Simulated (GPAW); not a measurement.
TlBr:

```
Tl Br
1.0
     3.98000    0.00000    0.00000
     0.00000    3.98000    0.00000
     0.00000    0.00000    3.98000
Tl Br
1 1
Direct
  0.00000 0.00000 0.00000
  0.50000 0.50000 0.50000
```

Base run:

```yaml
Program: GPAW 26.7.0
Functional: LDA
Potentials_or_basis: JTH PAW 2.0, LDA
Cutoff: 600 eV
Basis: pw
k_mesh: 6 × 6 × 6
Occupations: fermi-dirac, width 0.05 eV
Spin: no spin polarisation
```

Its results: band gap on the k mesh 1.67 eV, direct; pressure -2.7 GPa.

Question: The run is repeated on the same cell with these changes: potentials or basis from JTH PAW 2.0, LDA to the program's PAW data sets (release 1.2.1) made for this functional; spin from no spin polarisation to spin-orbit coupling, no magnetisation. What comes out?

Answer: Band gap on the k mesh 0.89 eV, indirect (least direct gap 1.40 eV); pressure -2.8 GPa.

Spin-orbit coupling splits the band edges, which narrows the gap.

Caveats: the program truncates these outside data sets (some runs); spin-orbit coupling is left out, which as a rule narrows the gap of such compounds by several tenths of an eV (some runs); spin-orbit coupling was added after a scalar SCF, so levels and gaps hold it while energy, forces, pressure and moments don't (some runs); this program's spin-orbit splittings come out too wide for heavy elements (some runs).

Timing: of two timed runs behind this (LDA band structure; inputs of 2 atoms), the shorter took 41 s of wall time and the longer 54 s, on one thread of Intel Xeon at 2.6 GHz (Ice Lake). The hosts were shared, so the times are rough.
